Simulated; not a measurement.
Input and command of a plane-wave DFT calculation:

```yaml
crystal:
  lattice:
    - [2.0481868492, 1.238550388, 6.4136795388]
    - [-2.0481868492, 1.238550388, 6.4136795388]
    - [0.0, -2.3090132983, 6.3826383566]
  atoms:
    - { symbol: Ba, position: [0.5, 0.5, 0.5] }
    - { symbol: Hg, position: [0.0, 0.0, 0.0] }
    - { symbol: O, position: [0.8981356695, 0.8981356695, 0.8981356695] }
    - { symbol: O, position: [0.1018643305, 0.1018643305, 0.1018643305] }
basis:
  ecutwfc: 420
kpoints:
  mp_grid: { grid: [9, 9, 9] }
hamiltonian:
  xc: pbesol
scf:
  occupations: { method: gaussian, width: 0.05 }
output:
  forces: true
  stress: true
  eigenvalues: true
```

```bash
dft run input.yaml --threads 1 --pin off --max-ram 2560MiB --backend cpu --events-out ev --progress --plain --runs-dir out
```

Processor: Intel(R) Xeon(R) 6975P-C (Granite Rapids), 1 thread, on a host shared with other jobs.

Estimate time, memory and problem size.

About 12 s on 1 thread of Intel(R) Xeon(R) 6975P-C (Granite Rapids), with other jobs on the host, peak memory 0.66 GiB. It solves 26 bands at 205 k points (the mesh reduced by the symmetry that the task leaves, which can be less than the crystal's) with about 1805 plane waves, in 7 SCF iterations.
